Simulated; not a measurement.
# LiAlO$_{2}$: two-dimensional strain map

Computed with DFT LDA, scalar-relativistic, plane waves, PAW. Cutoff 420 eV, Γ-centred 9×9×9 k-points, Gaussian smearing of 0.05 eV. No spin polarisation. Energies are free energies at this smearing, counted from the undisturbed cell; pressure is positive in compression.

The starting cell (as given, not relaxed at this level; it stands at -4.2 GPa, and it needn't be the usual structure):

```
Li Al O
1.0
     1.39662    0.80634    4.70567
    -1.39662    0.80634    4.70567
     0.00000   -1.61267    4.70567
Li Al O
1 1 2
Direct
  0.00000 0.00000 0.00000
  0.50000 0.50000 0.50000
  0.23861 0.23861 0.23861
  0.76139 0.76139 0.76139
```

The cell is strained by p along both x and y and by q along z, fractional coordinates fixed. Points are written (p, q).

p was sampled at -0.030, -0.015, 0.000, 0.015, 0.030 and q at -0.030, -0.015, 0.000, 0.015, 0.030.

Q: Where on the computed points is the energy highest, and how high?

A: At (0.030, 0.030): 53.1 meV/atom.

Q: Away from (0, 0), which computed point is lowest?

A: (0.000, -0.015): -0.9 meV/atom.

The map, in meV/atom:

```csv
p \ q,-0.030,-0.015,0.000,0.015,0.030
-0.030,22.7,15.4,12.7,14.4,20.5
-0.015,5.8,0.6,-0.3,3.1,10.5
0.000,2.4,-0.9,0.0,4.9,13.5
0.015,11.2,9.7,12.1,18.3,28.1
0.030,31.0,31.2,35.0,42.3,53.1
```

Run times: 25 of the runs behind this (LDA single point; inputs of 4 atoms) needed 2.1 to 2.4 s of wall time each (median 2.2 s), on one thread (processor not recorded). The program was a development build.
